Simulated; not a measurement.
# ZrSe2: the effect of functional

ZrSe2:

```
Zr Se
1.0
     3.82315    0.00000    0.00000
    -1.91158    3.31095    0.00000
     0.00000    0.00000    6.23301
Zr Se
1 2
Cartesian
  0.0000 0.0000 0.0000
  1.9116 1.1036 4.6748
  0.0000 2.2073 1.5583
```

The cell isn't the ideal one: volume scaled by 1.02.

Alike in all runs:

| Property | Result |
| --- | --- |
| Program | unnamed code |
| Task | single point |
| Potentials or basis | all-electron LAPW, scalar-relativistic |
| Basis error allowed | 0.002 eV/atom |
| k mesh | 8 × 8 × 5 |
| Occupations | fermi-dirac, width 0.05 eV |
| Spin | no spin polarisation |

Problem. One run gave: gap on the mesh 0.73 eV; pressure -0.2 GPa; largest force 0.07 eV/Å. Which functional did it use?
A. PBEsol
B. LDA
C. r2SCAN

Solution. C.

| functional | cutoff | gap on the mesh (eV) | pressure (GPa) | largest force (eV/Å) |
| --- | --- | --- | --- | --- |
| LDA | 212 eV (chosen from the basis error) | 0.35 | -4.5 | 0.28 |
| PBEsol | 213 eV (chosen from the basis error) | 0.38 | -2.6 | 0.12 |
| r2SCAN | 213 eV (chosen from the basis error) | 0.73 | -0.2 | 0.07 |

Caveats: an odd mesh through Γ misses points on the zone boundary, where band edges often lie; this functional lacks dispersion, which binds the layers, so the pressure and a relaxed spacing across them are unreliable (some runs).

Wall-clock times with 3 atoms in the input: PBEsol single point, 16 s; LDA single point, 17 s; r2SCAN single point, 28 s. They ran on 2 threads of Intel Xeon Platinum 8375C (Ice Lake). Launch command: `dft run input.yaml --threads 2 --pin off --max-ram 6144MiB --backend cpu --events-out ev --progress --plain --runs-dir out`. Each time covers all that its run computed. The hosts were shared, and the program was a development build.
